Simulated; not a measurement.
TaO2:

```
Ta O
1.0
     5.00715    0.00000    0.00000
     0.00000    5.00715    0.00000
     0.00000    0.00000    2.87610
Ta O
2 4
Direct
  0.50000 0.50000 0.00000
  0.00000 0.00000 0.50000
  0.78528 0.78528 0.00000
  0.21472 0.21472 0.00000
  0.28528 0.71472 0.50000
  0.71472 0.28528 0.50000
```

The cell comes from a database or a generator and needn't be the stable form of this composition.

```yaml
Program: an electronic-structure code
Task: single point
Functional: PBE
Potentials_or_basis: built-in PAW
Cutoff: "420 eV (not typed: the program's choice for these potentials)"
k_mesh: 6 × 6 × 9
Occupations: fermi-dirac, width 0.05 eV
Spin: no spin polarisation
```

On this cell: pressure -1.3 GPa; largest force 0.252 eV/Å; band gap on the k mesh none (metal or under the smearing width).

The same run follows on a disturbed copy (atoms moved at random, drawn with an rms of 0.05 Å):

```
Ta O
1.0
     5.00715    0.00000    0.00000
     0.00000    5.00715    0.00000
     0.00000    0.00000    2.87610
Ta O
2 4
Direct
  0.49116 0.49973 0.99949
  0.00750 0.00499 0.50280
  0.78559 0.77930 0.99322
  0.21989 0.22197 0.98581
  0.27969 0.71993 0.50776
  0.71224 0.27946 0.48771
```

**Question.** What does the disturbed cell give?

**Answer.** The energy (extrapolated to zero smearing) moves by +25.4 meV/atom; pressure -0.9 GPa; largest force 1.766 eV/Å; band gap on the k mesh none (metal or under the smearing width).

Forces in eV/Å, atoms in the order of the input:
```
Ta   1.677  0.522  0.091
Ta  -1.647 -0.590 -0.246
O    0.473  0.631  0.020
O   -0.702 -0.622  0.254
O    0.543 -0.435 -0.325
O   -0.344  0.494  0.207
```

Stress tensor (GPa, compression positive):
```
-0.47  0.55  1.38
 0.55 -0.43 -0.29
 1.38 -0.29 -1.74
```

Timing: of two timed runs behind this (PBE single point; inputs of 6 atoms), the shorter took 3 s of wall time and the longer 24 s, on 2 threads of Arm Neoverse V1. Launch command: `dft run input.yaml --threads 2 --pin off --max-ram 5120MiB --backend cpu --events-out ev --progress --plain --runs-dir out`. The hosts were shared, and the program was a development build.
